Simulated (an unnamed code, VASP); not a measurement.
CuO: VASP beside the unnamed code

The input INCAR:

```
PREC = Accurate
ENCUT = 520
EDIFF = 1E-6
ISMEAR = -1
SIGMA = 0.03
LREAL = False
LASPH = True
NELM = 80
ALGO = Normal
ISIF = 2
LWAVE = False
LCHARG = False
GGA = PE
NBANDS = 25
```

File KPOINTS:

```
regular mesh
0
Gamma
  5 5 3
```

File POSCAR:

```
CuO
1.0
    1.9909680000     -2.1535500000      0.0000000000
    1.9909680000      2.1535500000      0.0000000000
    0.0000000000      0.0000000000      5.1559280000
Cu O
2 2
Direct
    0.5000000000      0.0000000000      0.0000000000
    0.0000000000      0.5000000000      0.5000000000
    0.5000000000      0.5000000000      0.2500000000
    0.5000000000      0.5000000000      0.7500000000
```

input.yaml

```yaml
crystal:
  lattice:
    - [1.990968, -2.15355, 0.0]
    - [1.990968, 2.15355, 0.0]
    - [0.0, 0.0, 5.155928]
  atoms:
    - { symbol: Cu, position: [0.5, 0.0, 0.0] }
    - { symbol: Cu, position: [0.0, 0.5, 0.5] }
    - { symbol: O, position: [0.5, 0.5, 0.25] }
    - { symbol: O, position: [0.5, 0.5, 0.75] }
kpoints:
  mp_grid: { grid: [5, 5, 3] }
scf:
  occupations: { method: fermi_dirac, width: 0.03 }
hamiltonian:
  xc: pbe
  pseudopotentials: { kind: all_electron, lapw: { basis_error: 0.002 } }
output:
  forces: true
  stress: true
  eigenvalues: true
```

Measurements of this composition are mostly on another form, of space group No. 15.

Alike in both runs: task single point; functional PBE; k mesh 5 × 5 × 3; occupations fermi-dirac, width 0.03 eV; no spin polarisation.

|  | VASP | unnamed code |
| --- | --- | --- |
| version | VASP 6.6.1 | unnamed code |
| potentials or method | VASP PAW PBE potentials, release 64 (Cu, O) | all-electron LAPW, scalar-relativistic |
| plane-wave cutoff (eV) | 520 | see its input |

|  | VASP | unnamed code | unnamed code less VASP |
| --- | --- | --- | --- |
| gap on the k mesh at the Fermi level (eV) | none | none | - |
| pressure (GPa) | 1.8 | 1.2 | -0.62 |
| largest component of the traceless stress (GPa) | 0.82 | 0.77 | -0.046 |

A gap of «none» marks a metal or a gap that the smearing closes. The unnamed code ran all-electron here, so the differences hold the error of VASP's frozen core and of both bases.

Caveats: the k mesh is coarse (spacing up to 0.43 Å⁻¹), so the values aren't converged; the run has no spin polarisation; semilocal functionals often make such compounds metallic where correlation or magnetic order opens a gap, which also shifts bond lengths; the k mesh is thin for a metal, which can move the energy by tens of meV per atom (unnamed code).

Run times:

|  | VASP | unnamed code |
| --- | --- | --- |
| wall time | not given | 14 s |
| run on | 1 core | 2 threads |
| processor | AMD EPYC 7R13 | Intel Xeon at 2.5 GHz (Skylake/Cascade Lake) |
| launch command | `mpirun -np 1 vasp_std > vasp.out` | `dft run input.yaml --threads 2 --pin off --max-ram 6144MiB --backend cpu --events-out ev --progress --plain --runs-dir out` |

Each time is that of a single run on a host shared with other jobs, which can slow it. A time includes anything else that the run computed. The unnamed code was a development build.
